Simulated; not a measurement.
NaLaS2 (P4/mmm) from a database of computed structures was relaxed with 5 functionals in a PAW code, cell and atoms free, the symmetry of the start kept (meshes: PBE 6×6×4, r2SCAN 6×6×4, PBEsol 6×6×4, LDA 6×6×4, HSE06 4×4×4). Spin-unpolarised throughout; all numbers are computed.

The r2SCAN result:
Space group P4/mmm (No. 123). a = 4.196 Å, b = 4.196 Å, c = 5.653 Å, α = 90.00°, β = 90.00°, γ = 90.00°
```
atom  site  symmetry       x       y       z
  Na    1a     4/mmm  0.0000  0.0000  0.0000
  La    1d     4/mmm  0.5000  0.5000  0.5000
   S    1b     4/mmm  0.0000  0.0000  0.5000
   S    1c     4/mmm  0.5000  0.5000  0.0000
```

It is tetragonal, P4/mmm (No. 123); a = 4.196 Å, c = 5.653 Å in the conventional setting, 24.89 Å³ an atom. Around Na lie 6 S at 2.83–2.97 Å; around La lie 6 S at 2.83–2.97 Å; around S lie 2 Na at 2.83 Å and 4 La at 2.97 Å; around S lie 2 La at 2.83 Å and 4 Na at 2.97 Å.

Task: What lattice does PBEsol give?

Result: a = 4.148 Å, c = 5.607 Å; the volume differs by -3.1 % from r2SCAN's. Na has 6 S at 2.80–2.93 Å; La has 6 S at 2.80–2.93 Å; S has 2 Na at 2.80 Å and 4 La at 2.93 Å (further sites aren't listed).

Task: How does the cell change with HSE06?

Result: a = 4.190 Å, c = 5.641 Å; the volume differs by -0.5 % from r2SCAN's. Around Na lie 6 S at 2.82–2.96 Å; around La lie 6 S at 2.82–2.96 Å; around S lie 2 Na at 2.82 Å and 4 La at 2.96 Å (further sites aren't listed).

Task: Held at the r2SCAN cell, what mean stress do LDA and PBE find, and does its sign point to their own minimum?

Result: Yes. LDA -3.49 GPa, and its relaxed volume is -5.8 % from r2SCAN's; PBE +0.32 GPa, and its relaxed volume is +0.6 % from r2SCAN's. Compression counts positive, so a positive stress asks for a larger cell.

Wall time of the runs with 4 atoms in the input: LDA single point, 5.1 s; PBE band structure, 7.6 s; PBE relaxation, 13 s; PBEsol relaxation, 16 s; LDA relaxation, 20 s; r2SCAN relaxation, 34 s; HSE06 relaxation, 3.6 min. They ran on 2 threads of Arm Neoverse N1. Launch command: `dft run input.yaml --threads 2 --pin off --max-ram 2211MiB --backend cpu --events-out ev --progress --plain --runs-dir out`. The times give a sense of scale, and aren't a controlled comparison. The hosts were shared, and the program was a development build.
